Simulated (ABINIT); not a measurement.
The system is MgBr2.

```
Br Mg
1.0
     3.81000    0.00000    0.00000
    -1.90500    3.29956    0.00000
     0.00000    0.00000    6.26000
Br Mg
2 1
Direct
  0.66667 0.33333 0.75000
  0.33333 0.66667 0.25000
  0.00000 0.00000 0.00000
```

Base run:

```yaml
Program: ABINIT 10.8.3 (patched build)
Functional: TB-mBJ
Potentials_or_basis: JTH PAW LDA v2.0
Cutoff: 626 eV
k_mesh: 8 × 8 × 5
Occupations: fermi-dirac, width 0.05 eV
Spin: no spin polarisation
```

Its results: band gap on the k mesh 6.21 eV, direct.

Question: The run is repeated on the same cell with these changes: functional from TB-mBJ to r2SCAN; potentials or basis from JTH PAW LDA v2.0 to JTH PAW PBE v2.0. What comes out?

Answer: Band gap on the k mesh 5.12 eV, direct.

Caveats: the constant c of TB-mBJ comes from the pseudo density here, which moves gaps by up to 0.3 eV between sets of potentials (some runs).

Wall-clock times with 3 atoms in the input: r2SCAN band structure, 50 s; TB-mBJ band structure, 1.9 min. They ran on 4 MPI ranks of Intel Xeon 6975P-C (Granite Rapids). This isn't a like-for-like benchmark. The hosts were shared with other jobs, which can slow a run.
